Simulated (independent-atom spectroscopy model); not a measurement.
X-ray fluorescence of YbSi₂Ni₂

Material: YbSi₂Ni₂, density 7.955 g/cm³ (from a cell in the Crystallography Open Database). Calculated with the Sherman equation for a thick sample under monochromatic light: primary fluorescence only, ideal detector. Only a fixed set of main lines is modelled (Kα, Kβ; from Sc Lℓ, Lη, Lα, Lβ1-4,6,15, Lγ1-3; from Gd Mα and Mβ, which are rough), and Siegbahn partners within 80 eV are merged at their weighted mean. Lines under 1 keV or 0.3 % are left out.

Input settings:

```yaml
task: "xrf"
elements: ["Yb", "Si", "Ni"]
counts: [1, 2, 2]
density: 7.955   # g/cm^3
photon_energy: 40.0   # keV
incidence_angle: 90   # deg
take_off_angle: 30   # deg
```

Conditions: 40 keV photons, incidence 90°, take-off 30° from the surface.

| energy (keV) | assignment | relative intensity | depth (μm) |
| --- | --- | --- | --- |
| 1.522 | Yb Mα1,2 | 0.64 | 0.30 |
| 6.545 | Yb Lℓ | 1.9 | 3.7 |
| 7.411 | Yb Lα1,2 | 57.9 | 5.1 |
| 7.472 | Ni Kα1,2 | 100.0 | 5.2 |
| 7.580 | Yb Lη | 1.1 | 5.4 |
| 8.265 | Ni Kβ1,3 | 17.5 | 6.7 |
| 8.313 | Yb Lβ4 | 16.1 | 6.8 |
| 8.402 | Yb Lβ1 | 25.0 | 3.4 |
| 8.456 | Yb Lβ6 | 0.41 | 3.4 |
| 8.537 | Yb Lβ3 | 11.1 | 3.5 |
| 8.757 | Yb Lβ2,15 | 7.3 | 3.8 |
| 9.780 | Yb Lγ1 | 4.2 | 3.2 |
| 10.121 | Yb Lγ2,3 | 3.9 | 2.9 |

The depth is the 1/e sampling depth of each line in this geometry.

No peak is listed for Si: its lines are not excited, lie outside the range or fall under the cut.
